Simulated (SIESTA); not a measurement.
Crystal: SnS.

```
Sn S
1.0
    11.20000    0.00000    0.00000
     0.00000    3.98700    0.00000
     0.00000    0.00000    4.33400
Sn S
4 4
Direct
  0.88060 0.75000 0.88020
  0.61940 0.25000 0.38020
  0.38060 0.75000 0.61980
  0.11940 0.25000 0.11980
  0.14920 0.75000 0.52070
  0.35080 0.25000 0.02070
  0.64920 0.75000 0.97930
  0.85080 0.25000 0.47930
```

Base run:

```yaml
Program: SIESTA 5.4.2
Functional: PBE
Potentials_or_basis: PseudoDojo 0.4 standard (PBE files)
Basis: DZ (energy shift 0.003 Ry; two zetas on semicore shells)
Grid_cutoff: 500 Ry
Energy_shift: 0.003 Ry
k_mesh: 3 × 7 × 6
Occupations: fermi-dirac, width 0.05 eV
Spin: no spin polarisation
```

Its results: band gap on the k mesh 1.06 eV, indirect (least direct gap 1.12 eV); pressure 5.8 GPa; largest force 0.935 eV/Å.

Q: The run is repeated on the same cell with these changes: basis from DZ (energy shift 0.003 Ry; two zetas on semicore shells) to TZP (energy shift 0.003 Ry; two zetas on semicore shells). What comes out?

A: Band gap on the k mesh 0.96 eV, indirect (least direct gap 1.00 eV); pressure 3.3 GPa; largest force 0.285 eV/Å.

Caveats: spin-orbit coupling is left out, which moves the levels of the heavy elements; the mesh misses the band edges, which the band path finds closer together; the basis of atomic orbitals isn't converged, which shifts pressures, moduli and gaps; the basis has no polarisation orbitals (some runs).

Timing: of two timed runs behind this (PBE band structure; inputs of 8 atoms), the shorter took 46 s of wall time and the longer 2.8 min, on one thread of Arm Neoverse V1. Launch command: `siesta < SnS.fdf > SnS.out 2>&1`. The hosts were shared with other jobs.
